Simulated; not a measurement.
All cells below were computed with r2SCAN (plane-wave PAW, no spin polarisation, atoms fixed as given).

Question: Which of them gave these results: no gap, pressure 1.9 GPa, largest force 0.54 eV/Å, largest positive Bader charge +1.16 e?
A.
CdSnPd2Se4 (500 eV, 7×7×7 mesh on the cell that ran, as a rule the primitive one, fermi-dirac 0.0271 eV)
Space group I-42m (No. 121). a = 5.928 Å, b = 5.928 Å, c = 11.589 Å, α = 90.00°, β = 90.00°, γ = 90.00°
| atom | site | symmetry | x | y | z |
| --- | --- | --- | --- | --- | --- |
| Se | 8i | ..m | 0.7621 | 0.7621 | 0.6376 |
| Sn | 2b | -42m | 0.5000 | 0.5000 | 0.0000 |
| Cd | 2a | -42m | 0.0000 | 0.0000 | 0.0000 |
| Pd | 4d | -4.. | 0.5000 | 0.0000 | 0.7500 |
B.
Ag3Sb (500 eV, 5×9×5 mesh on the cell that ran, as a rule the primitive one, tetrahedron)
```
Sb Ag
1.0
     4.83670    0.00000    0.00000
     0.00000    2.99367    0.00000
     0.00000    0.00000    5.24068
Sb Ag
1 3
Cartesian
  0.0000 0.0000 0.0000
  2.4184 1.4968 0.8909
  0.0000 1.4968 2.6203
  2.4184 0.0000 3.4064
```
C.
Si2P (500 eV, 6×6×5 mesh on the cell that ran, as a rule the primitive one, fermi-dirac 0.0461 eV)
```
CELL_PARAMETERS angstrom
-0.01721 3.32435 0.01057
3.20398 -0.01713 0.01555
1.57429 1.64071 -4.01834
ATOMIC_POSITIONS crystal
Si 0.35735 0.33959 0.32538
Si 0.67079 0.65554 0.66479
P 0.02617 0.03290 0.95890
```

Answer: A. The others gave Si2P: no gap, 0.0 GPa; Ag3Sb: no gap, 3.4 GPa.

Origins: Si2P, a known structure type with other elements, at an estimated volume; CdSnPd2Se4, a known structure type with other elements, at an estimated volume; Ag3Sb, a database entry at a rescaled volume. Caveats for one or more cells: the k mesh is coarse if the cell is a metal; many states at the Fermi level without spin polarisation, so a magnetic state may lie lower; empty levels are not fully converged.

Cost: 3 timed runs behind this (inputs of 3 to 8 atoms) needed 62 s to 6 min of wall time each, on one thread (processor not recorded). The program was a development build.
